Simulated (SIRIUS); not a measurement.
# LuAs (Fm-3m) in SIRIUS: a series of runs, part 2 of 3

SIRIUS 7.12.0.

### Step 4. Equation of state, PBEsol, 22.41 Å³/atom (volume scaled by 0.98)

Contents of sirius.json:

```json
{
  "control": {
    "processing_unit": "cpu",
    "std_evp_solver_name": "lapack",
    "gen_evp_solver_name": "lapack",
    "verbosity": 2,
    "print_forces": false,
    "ortho_rf": true,
    "use_second_variation": true,
    "rmt_max": 3.0,
    "num_bands_to_print": 24,
    "save_wf": true
  },
  "parameters": {
    "electronic_structure_method": "full_potential_lapwlo",
    "xc_functionals": ["XC_GGA_X_PBE_SOL", "XC_GGA_C_PBE_SOL"],
    "core_relativity": "dirac",
    "valence_relativity": "iora",
    "num_fv_states": 31,
    "smearing": "fermi_dirac",
    "smearing_width": 0.0018374661,
    "pw_cutoff": 20,
    "gk_cutoff": 3.51,
    "lmax_apw": 11,
    "lmax_rho": 8,
    "lmax_pot": 8,
    "num_mag_dims": 0,
    "auto_rmt": 0,
    "ngridk": [8, 8, 8],
    "shiftk": [0, 0, 0],
    "num_dft_iter": 80,
    "energy_tol": 1e-07,
    "density_tol": 1e-05,
    "use_symmetry": true
  },
  "settings": {"tol_ne": 1e-10},
  "iterative_solver": {"type": "exact"},
  "mixer": {"type": "anderson", "beta": 0.5, "max_history": 8},
  "unit_cell": {
    "lattice_vectors": [[0.0, 5.327406122, 5.327406122], [5.327406122, 0.0, 5.327406122], [5.327406122, 5.327406122, 0.0]],
    "atom_types": ["As", "Lu"],
    "atom_files": {"As": "As.json", "Lu": "Lu.json"},
    "atoms": {"As": [[0.0, 0.0, 0.0]], "Lu": [[0.5, 0.5, 0.5]]}
  }
}
```

Contents of As.json:

```json
{
  "name": "arsenic",
  "symbol": "As",
  "number": 33,
  "mass": 74.9216,
  "rmin": 1e-06,
  "rmt": 2.4,
  "nrmt": 800,
  "rinf": 15.07,
  "core": "1s2s2p",
  "valence": [
    {"basis": [{"enu": 0.05, "dme": 0, "n": 0, "auto": 0}, {"enu": 0.05, "dme": 1, "n": 0, "auto": 0}]},
    {"l": 0, "n": 1, "basis": [{"enu": 0.0286, "dme": 0, "n": 0, "auto": 0}]},
    {"l": 1, "n": 2, "basis": [{"enu": 0.15, "dme": 0, "n": 0, "auto": 0}]},
    {"l": 2, "n": 3, "basis": [{"enu": 0.15, "dme": 0, "n": 0, "auto": 0}]},
    {"l": 3, "n": 4, "basis": [{"enu": 0.15, "dme": 0, "n": 0, "auto": 0}]}
  ],
  "lo": [
    {
      "l": 0,
      "basis": [{"enu": 0.0286, "dme": 0, "n": 0, "auto": 0}, {"enu": 0.0286, "dme": 1, "n": 0, "auto": 0}]
    },
    {
      "l": 0,
      "basis": [{"enu": 0.0286, "dme": 1, "n": 0, "auto": 0}, {"enu": 0.0286, "dme": 2, "n": 0, "auto": 0}]
    },
    {
      "l": 0,
      "basis": [{"enu": -6.6008, "dme": 0, "n": 3, "auto": 1}, {"enu": -6.6008, "dme": 1, "n": 3, "auto": 1}]
    },
    {
      "l": 0,
      "basis": [{"enu": 0.0286, "dme": 0, "n": 0, "auto": 0}, {"enu": 2.1119, "dme": 0, "n": 0, "auto": 0}]
    },
    {"l": 1, "basis": [{"enu": 0.15, "dme": 0, "n": 0, "auto": 0}, {"enu": 0.15, "dme": 1, "n": 0, "auto": 0}]},
    {
      "l": 1,
      "basis": [{"enu": -4.5509, "dme": 0, "n": 3, "auto": 1}, {"enu": -4.5509, "dme": 1, "n": 3, "auto": 1}]
    },
    {
      "l": 1,
      "basis": [{"enu": -4.5509, "dme": 1, "n": 3, "auto": 1}, {"enu": 0.15, "dme": 0, "n": 0, "auto": 0}]
    },
    {"l": 1, "basis": [{"enu": 0.15, "dme": 0, "n": 0, "auto": 0}, {"enu": 3.3444, "dme": 0, "n": 0, "auto": 0}]},
    {"l": 2, "basis": [{"enu": 0.15, "dme": 0, "n": 0, "auto": 0}, {"enu": 0.15, "dme": 1, "n": 0, "auto": 0}]},
    {
      "l": 2,
      "basis": [{"enu": -1.1585, "dme": 0, "n": 3, "auto": 1}, {"enu": -1.1585, "dme": 1, "n": 3, "auto": 1}]
    },
    {
      "l": 2,
      "basis": [{"enu": -1.1585, "dme": 1, "n": 3, "auto": 1}, {"enu": 0.15, "dme": 0, "n": 0, "auto": 0}]
    },
    {"l": 2, "basis": [{"enu": 0.15, "dme": 0, "n": 0, "auto": 0}, {"enu": 3.7611, "dme": 0, "n": 0, "auto": 0}]},
    {"l": 3, "basis": [{"enu": 0.15, "dme": 0, "n": 0, "auto": 0}, {"enu": 0.15, "dme": 1, "n": 0, "auto": 0}]},
    {"l": 3, "basis": [{"enu": 0.15, "dme": 0, "n": 0, "auto": 0}, {"enu": 3.1708, "dme": 0, "n": 0, "auto": 0}]}
  ],
  "free_atom": [... radial grid and density of the free atom, the start of the SCF ...]
}
```

Contents of Lu.json:

```json
{
  "name": "lutetium",
  "symbol": "Lu",
  "number": 71,
  "mass": 174.9668,
  "rmin": 1e-06,
  "rmt": 2.65,
  "nrmt": 800,
  "rinf": 19.67,
  "core": "1s2s2p3s3p3d4s4p4d",
  "valence": [
    {"basis": [{"enu": 0.05, "dme": 0, "n": 0, "auto": 0}, {"enu": 0.05, "dme": 1, "n": 0, "auto": 0}]},
    {"l": 0, "n": 1, "basis": [{"enu": 0.1477, "dme": 0, "n": 0, "auto": 0}]},
    {"l": 1, "n": 2, "basis": [{"enu": 0.15, "dme": 0, "n": 0, "auto": 0}]},
    {"l": 2, "n": 3, "basis": [{"enu": 0.15, "dme": 0, "n": 0, "auto": 0}]},
    {"l": 3, "n": 4, "basis": [{"enu": 0.052, "dme": 0, "n": 0, "auto": 0}]},
    {"l": 4, "n": 5, "basis": [{"enu": 0.15, "dme": 0, "n": 0, "auto": 0}]}
  ],
  "lo": [
    {
      "l": 0,
      "basis": [{"enu": 0.1477, "dme": 0, "n": 0, "auto": 0}, {"enu": 0.1477, "dme": 1, "n": 0, "auto": 0}]
    },
    {
      "l": 0,
      "basis": [{"enu": -2.017, "dme": 0, "n": 5, "auto": 1}, {"enu": -2.017, "dme": 1, "n": 5, "auto": 1}]
    },
    {
      "l": 0,
      "basis": [{"enu": -2.017, "dme": 1, "n": 5, "auto": 1}, {"enu": 0.1477, "dme": 0, "n": 0, "auto": 0}]
    },
    {
      "l": 0,
      "basis": [{"enu": 0.1477, "dme": 0, "n": 0, "auto": 0}, {"enu": 2.426, "dme": 0, "n": 0, "auto": 0}]
    },
    {"l": 1, "basis": [{"enu": 0.15, "dme": 0, "n": 0, "auto": 0}, {"enu": 0.15, "dme": 1, "n": 0, "auto": 0}]},
    {
      "l": 1,
      "basis": [{"enu": -0.9441, "dme": 0, "n": 5, "auto": 1}, {"enu": -0.9441, "dme": 1, "n": 5, "auto": 1}]
    },
    {
      "l": 1,
      "basis": [{"enu": -0.9441, "dme": 1, "n": 5, "auto": 1}, {"enu": 0.15, "dme": 0, "n": 0, "auto": 0}]
    },
    {"l": 1, "basis": [{"enu": 0.15, "dme": 0, "n": 0, "auto": 0}, {"enu": 2.7701, "dme": 0, "n": 0, "auto": 0}]},
    {"l": 2, "basis": [{"enu": 0.15, "dme": 0, "n": 0, "auto": 0}, {"enu": 0.15, "dme": 1, "n": 0, "auto": 0}]},
    {"l": 2, "basis": [{"enu": 0.15, "dme": 1, "n": 0, "auto": 0}, {"enu": 0.15, "dme": 2, "n": 0, "auto": 0}]},
    {"l": 2, "basis": [{"enu": 0.15, "dme": 0, "n": 0, "auto": 0}, {"enu": 2.3714, "dme": 0, "n": 0, "auto": 0}]},
    {"l": 3, "basis": [{"enu": 0.052, "dme": 0, "n": 0, "auto": 0}, {"enu": 0.052, "dme": 1, "n": 0, "auto": 0}]},
    {"l": 3, "basis": [{"enu": 0.052, "dme": 1, "n": 0, "auto": 0}, {"enu": 0.052, "dme": 2, "n": 0, "auto": 0}]},
    {
      "l": 3,
      "basis": [{"enu": 0.052, "dme": 0, "n": 0, "auto": 0}, {"enu": 2.5298, "dme": 0, "n": 0, "auto": 0}]
    },
    {"l": 4, "basis": [{"enu": 0.15, "dme": 0, "n": 0, "auto": 0}, {"enu": 0.15, "dme": 1, "n": 0, "auto": 0}]},
    {"l": 4, "basis": [{"enu": 0.15, "dme": 0, "n": 0, "auto": 0}, {"enu": 2.8841, "dme": 0, "n": 0, "auto": 0}]}
  ],
  "free_atom": [... radial grid and density of the free atom, the start of the SCF ...]
}
```

Contents of sirius_start.json:

```json
{
  "control": {
    "processing_unit": "cpu",
    "std_evp_solver_name": "lapack",
    "gen_evp_solver_name": "lapack",
    "verbosity": 1,
    "print_forces": false,
    "ortho_rf": true,
    "use_second_variation": true,
    "rmt_max": 3.0,
    "num_bands_to_print": 24,
    "save_wf": false
  },
  "parameters": {
    "electronic_structure_method": "full_potential_lapwlo",
    "xc_functionals": ["XC_LDA_X", "XC_LDA_C_PW"],
    "core_relativity": "dirac",
    "valence_relativity": "iora",
    "num_fv_states": 31,
    "smearing": "fermi_dirac",
    "smearing_width": 0.0055123983,
    "pw_cutoff": 20,
    "gk_cutoff": 2.81,
    "lmax_apw": 11,
    "lmax_rho": 8,
    "lmax_pot": 8,
    "num_mag_dims": 0,
    "auto_rmt": 0,
    "ngridk": [3, 3, 3],
    "shiftk": [0, 0, 0],
    "num_dft_iter": 30,
    "energy_tol": 0.01,
    "density_tol": 0.05,
    "use_symmetry": true
  },
  "settings": {"tol_ne": 1e-10},
  "iterative_solver": {"type": "exact"},
  "mixer": {"type": "anderson", "beta": 0.5, "max_history": 8},
  "unit_cell": {
    "lattice_vectors": [[0.0, 5.327406122, 5.327406122], [5.327406122, 0.0, 5.327406122], [5.327406122, 5.327406122, 0.0]],
    "atom_types": ["As", "Lu"],
    "atom_files": {"As": "As.json", "Lu": "Lu.json"},
    "atoms": {"As": [[0.0, 0.0, 0.0]], "Lu": [[0.5, 0.5, 0.5]]}
  }
}
```

Started as:

```console
$ OMP_NUM_THREADS=1 sirius.scf --input=sirius_start.json --output=start.json
$ OMP_NUM_THREADS=1 sirius.scf --input=sirius.json --output=output.json --task=1
```

Run time: 66 s. Hardware: 1 thread of Arm Neoverse V2, shared host; peak memory 0.49 GiB.

Results (log left out):

```yaml
Free_energy: -458138.9807 eV
Band_gap_on_the_k_mesh: none (metal or under the smearing width)
All_electrons_inside_the_program's_atomic_spheres: Lu 68.99; As 31.69 (radii As 2.4, Lu 2.65 bohr)
```

### Step 5. Equation of state, PBEsol, 22.86 Å³/atom

Edit sirius.json of step 4 so:

```diff
@@ -39,3 +39,3 @@
   "unit_cell": {
-    "lattice_vectors": [[0.0, 5.327406122, 5.327406122], [5.327406122, 0.0, 5.327406122], [5.327406122, 5.327406122, 0.0]],
+    "lattice_vectors": [[0.0, 5.3634032013, 5.3634032013], [5.3634032013, 0.0, 5.3634032013], [5.3634032013, 5.3634032013, 0.0]],
     "atom_types": ["As", "Lu"],
```

Contents of As.json:

```json
{
  "name": "arsenic",
  "symbol": "As",
  "number": 33,
  "mass": 74.9216,
  "rmin": 1e-06,
  "rmt": 2.4,
  "nrmt": 800,
  "rinf": 15.07,
  "core": "1s2s2p",
  "valence": [
    {"basis": [{"enu": 0.04, "dme": 0, "n": 0, "auto": 0}, {"enu": 0.04, "dme": 1, "n": 0, "auto": 0}]},
    {"l": 0, "n": 1, "basis": [{"enu": 0.0186, "dme": 0, "n": 0, "auto": 0}]},
    {"l": 1, "n": 2, "basis": [{"enu": 0.14, "dme": 0, "n": 0, "auto": 0}]},
    {"l": 2, "n": 3, "basis": [{"enu": 0.14, "dme": 0, "n": 0, "auto": 0}]},
    {"l": 3, "n": 4, "basis": [{"enu": 0.14, "dme": 0, "n": 0, "auto": 0}]}
  ],
  "lo": [
    {
      "l": 0,
      "basis": [{"enu": 0.0186, "dme": 0, "n": 0, "auto": 0}, {"enu": 0.0186, "dme": 1, "n": 0, "auto": 0}]
    },
    {
      "l": 0,
      "basis": [{"enu": 0.0186, "dme": 1, "n": 0, "auto": 0}, {"enu": 0.0186, "dme": 2, "n": 0, "auto": 0}]
    },
    {
      "l": 0,
      "basis": [{"enu": -6.6108, "dme": 0, "n": 3, "auto": 1}, {"enu": -6.6108, "dme": 1, "n": 3, "auto": 1}]
    },
    {
      "l": 0,
      "basis": [{"enu": 0.0186, "dme": 0, "n": 0, "auto": 0}, {"enu": 2.1019, "dme": 0, "n": 0, "auto": 0}]
    },
    {"l": 1, "basis": [{"enu": 0.14, "dme": 0, "n": 0, "auto": 0}, {"enu": 0.14, "dme": 1, "n": 0, "auto": 0}]},
    {
      "l": 1,
      "basis": [{"enu": -4.5609, "dme": 0, "n": 3, "auto": 1}, {"enu": -4.5609, "dme": 1, "n": 3, "auto": 1}]
    },
    {
      "l": 1,
      "basis": [{"enu": -4.5609, "dme": 1, "n": 3, "auto": 1}, {"enu": 0.14, "dme": 0, "n": 0, "auto": 0}]
    },
    {"l": 1, "basis": [{"enu": 0.14, "dme": 0, "n": 0, "auto": 0}, {"enu": 3.3344, "dme": 0, "n": 0, "auto": 0}]},
    {"l": 2, "basis": [{"enu": 0.14, "dme": 0, "n": 0, "auto": 0}, {"enu": 0.14, "dme": 1, "n": 0, "auto": 0}]},
    {
      "l": 2,
      "basis": [{"enu": -1.1685, "dme": 0, "n": 3, "auto": 1}, {"enu": -1.1685, "dme": 1, "n": 3, "auto": 1}]
    },
    {
      "l": 2,
      "basis": [{"enu": -1.1685, "dme": 1, "n": 3, "auto": 1}, {"enu": 0.14, "dme": 0, "n": 0, "auto": 0}]
    },
    {"l": 2, "basis": [{"enu": 0.14, "dme": 0, "n": 0, "auto": 0}, {"enu": 3.7511, "dme": 0, "n": 0, "auto": 0}]},
    {"l": 3, "basis": [{"enu": 0.14, "dme": 0, "n": 0, "auto": 0}, {"enu": 0.14, "dme": 1, "n": 0, "auto": 0}]},
    {"l": 3, "basis": [{"enu": 0.14, "dme": 0, "n": 0, "auto": 0}, {"enu": 3.1608, "dme": 0, "n": 0, "auto": 0}]}
  ],
  "free_atom": [... radial grid and density of the free atom, the start of the SCF ...]
}
```

Contents of Lu.json:

```json
{
  "name": "lutetium",
  "symbol": "Lu",
  "number": 71,
  "mass": 174.9668,
  "rmin": 1e-06,
  "rmt": 2.65,
  "nrmt": 800,
  "rinf": 19.67,
  "core": "1s2s2p3s3p3d4s4p4d",
  "valence": [
    {"basis": [{"enu": 0.04, "dme": 0, "n": 0, "auto": 0}, {"enu": 0.04, "dme": 1, "n": 0, "auto": 0}]},
    {"l": 0, "n": 1, "basis": [{"enu": 0.1376, "dme": 0, "n": 0, "auto": 0}]},
    {"l": 1, "n": 2, "basis": [{"enu": 0.14, "dme": 0, "n": 0, "auto": 0}]},
    {"l": 2, "n": 3, "basis": [{"enu": 0.14, "dme": 0, "n": 0, "auto": 0}]},
    {"l": 3, "n": 4, "basis": [{"enu": 0.042, "dme": 0, "n": 0, "auto": 0}]},
    {"l": 4, "n": 5, "basis": [{"enu": 0.14, "dme": 0, "n": 0, "auto": 0}]}
  ],
  "lo": [
    {
      "l": 0,
      "basis": [{"enu": 0.1376, "dme": 0, "n": 0, "auto": 0}, {"enu": 0.1376, "dme": 1, "n": 0, "auto": 0}]
    },
    {
      "l": 0,
      "basis": [{"enu": -2.027, "dme": 0, "n": 5, "auto": 1}, {"enu": -2.027, "dme": 1, "n": 5, "auto": 1}]
    },
    {
      "l": 0,
      "basis": [{"enu": -2.027, "dme": 1, "n": 5, "auto": 1}, {"enu": 0.1376, "dme": 0, "n": 0, "auto": 0}]
    },
    {
      "l": 0,
      "basis": [{"enu": 0.1376, "dme": 0, "n": 0, "auto": 0}, {"enu": 2.416, "dme": 0, "n": 0, "auto": 0}]
    },
    {"l": 1, "basis": [{"enu": 0.14, "dme": 0, "n": 0, "auto": 0}, {"enu": 0.14, "dme": 1, "n": 0, "auto": 0}]},
    {
      "l": 1,
      "basis": [{"enu": -0.9541, "dme": 0, "n": 5, "auto": 1}, {"enu": -0.9541, "dme": 1, "n": 5, "auto": 1}]
    },
    {
      "l": 1,
      "basis": [{"enu": -0.9541, "dme": 1, "n": 5, "auto": 1}, {"enu": 0.14, "dme": 0, "n": 0, "auto": 0}]
    },
    {"l": 1, "basis": [{"enu": 0.14, "dme": 0, "n": 0, "auto": 0}, {"enu": 2.7601, "dme": 0, "n": 0, "auto": 0}]},
    {"l": 2, "basis": [{"enu": 0.14, "dme": 0, "n": 0, "auto": 0}, {"enu": 0.14, "dme": 1, "n": 0, "auto": 0}]},
    {"l": 2, "basis": [{"enu": 0.14, "dme": 1, "n": 0, "auto": 0}, {"enu": 0.14, "dme": 2, "n": 0, "auto": 0}]},
    {"l": 2, "basis": [{"enu": 0.14, "dme": 0, "n": 0, "auto": 0}, {"enu": 2.3614, "dme": 0, "n": 0, "auto": 0}]},
    {"l": 3, "basis": [{"enu": 0.042, "dme": 0, "n": 0, "auto": 0}, {"enu": 0.042, "dme": 1, "n": 0, "auto": 0}]},
    {"l": 3, "basis": [{"enu": 0.042, "dme": 1, "n": 0, "auto": 0}, {"enu": 0.042, "dme": 2, "n": 0, "auto": 0}]},
    {
      "l": 3,
      "basis": [{"enu": 0.042, "dme": 0, "n": 0, "auto": 0}, {"enu": 2.5198, "dme": 0, "n": 0, "auto": 0}]
    },
    {"l": 4, "basis": [{"enu": 0.14, "dme": 0, "n": 0, "auto": 0}, {"enu": 0.14, "dme": 1, "n": 0, "auto": 0}]},
    {"l": 4, "basis": [{"enu": 0.14, "dme": 0, "n": 0, "auto": 0}, {"enu": 2.8741, "dme": 0, "n": 0, "auto": 0}]}
  ],
  "free_atom": [... radial grid and density of the free atom, the start of the SCF ...]
}
```

Edit sirius_start.json of step 4 so:

```diff
@@ -39,3 +39,3 @@
   "unit_cell": {
-    "lattice_vectors": [[0.0, 5.327406122, 5.327406122], [5.327406122, 0.0, 5.327406122], [5.327406122, 5.327406122, 0.0]],
+    "lattice_vectors": [[0.0, 5.3634032013, 5.3634032013], [5.3634032013, 0.0, 5.3634032013], [5.3634032013, 5.3634032013, 0.0]],
     "atom_types": ["As", "Lu"],
```

Started as:

```console
$ OMP_NUM_THREADS=1 sirius.scf --input=sirius_start.json --output=start.json
$ OMP_NUM_THREADS=1 sirius.scf --input=sirius.json --output=output.json --task=1
```

Wall time 68 s (1 thread of Arm Neoverse V2, shared host); peak memory 0.5 GiB.

Results (log left out):

- Free energy: -458138.9685 eV
- Band gap on the k mesh: none (metal or under the smearing width)
- All electrons inside the program's atomic spheres: Lu 68.97; As 31.67 (radii As 2.4, Lu 2.65 bohr)

### Step 6. Equation of state, PBEsol, 23.32 Å³/atom (volume scaled by 1.02)

Edit sirius.json of step 5 so:

```diff
@@ -39,3 +39,3 @@
   "unit_cell": {
-    "lattice_vectors": [[0.0, 5.3634032013, 5.3634032013], [5.3634032013, 0.0, 5.3634032013], [5.3634032013, 5.3634032013, 0.0]],
+    "lattice_vectors": [[0.0, 5.3989234629, 5.3989234629], [5.3989234629, 0.0, 5.3989234629], [5.3989234629, 5.3989234629, 0.0]],
     "atom_types": ["As", "Lu"],
```

As.json is that of step 5.

Lu.json is that of step 5.

Edit sirius_start.json of step 5 so:

```diff
@@ -39,3 +39,3 @@
   "unit_cell": {
-    "lattice_vectors": [[0.0, 5.3634032013, 5.3634032013], [5.3634032013, 0.0, 5.3634032013], [5.3634032013, 5.3634032013, 0.0]],
+    "lattice_vectors": [[0.0, 5.3989234629, 5.3989234629], [5.3989234629, 0.0, 5.3989234629], [5.3989234629, 5.3989234629, 0.0]],
     "atom_types": ["As", "Lu"],
```

Potentials or basis: all-electron FP-LAPW, apw+lo standard.

Started as:

```console
$ OMP_NUM_THREADS=1 sirius.scf --input=sirius_start.json --output=start.json
$ OMP_NUM_THREADS=1 sirius.scf --input=sirius.json --output=output.json --task=1
```

Run time: 67 s. Hardware: 1 thread of Arm Neoverse V2, shared host; peak memory 0.5 GiB.

The run converged. Its results:

| Quantity | Value |
| --- | --- |
| Free energy | -458138.9480 eV |
| Band gap on the k mesh | none (metal or under the smearing width) |
| All electrons inside the program's atomic spheres | Lu 68.94; As 31.66 (radii As 2.4, Lu 2.65 bohr) |

### Step 7. Equation of state, PBEsol, 23.78 Å³/atom (volume scaled by 1.04)

Edit sirius.json of step 6 so:

```diff
@@ -39,3 +39,3 @@
   "unit_cell": {
-    "lattice_vectors": [[0.0, 5.3989234629, 5.3989234629], [5.3989234629, 0.0, 5.3989234629], [5.3989234629, 5.3989234629, 0.0]],
+    "lattice_vectors": [[0.0, 5.4339823899, 5.4339823899], [5.4339823899, 0.0, 5.4339823899], [5.4339823899, 5.4339823899, 0.0]],
     "atom_types": ["As", "Lu"],
```

As.json is that of step 6.

Lu.json is that of step 6.

Edit sirius_start.json of step 6 so:

```diff
@@ -39,3 +39,3 @@
   "unit_cell": {
-    "lattice_vectors": [[0.0, 5.3989234629, 5.3989234629], [5.3989234629, 0.0, 5.3989234629], [5.3989234629, 5.3989234629, 0.0]],
+    "lattice_vectors": [[0.0, 5.4339823899, 5.4339823899], [5.4339823899, 0.0, 5.4339823899], [5.4339823899, 5.4339823899, 0.0]],
     "atom_types": ["As", "Lu"],
```

Started as:

```console
$ OMP_NUM_THREADS=1 sirius.scf --input=sirius_start.json --output=start.json
$ OMP_NUM_THREADS=1 sirius.scf --input=sirius.json --output=output.json --task=1
```

Run time: 68 s. Hardware: 1 thread of Arm Neoverse V2, shared host; peak memory 0.5 GiB.

Results (log left out):

| Property | Result |
| --- | --- |
| Free energy | -458138.9201 eV |
| Band gap on the k mesh | none (metal or under the smearing width) |
| All electrons inside the program's atomic spheres | Lu 68.91; As 31.64 (radii As 2.4, Lu 2.65 bohr) |

[end of part 2 of 3]
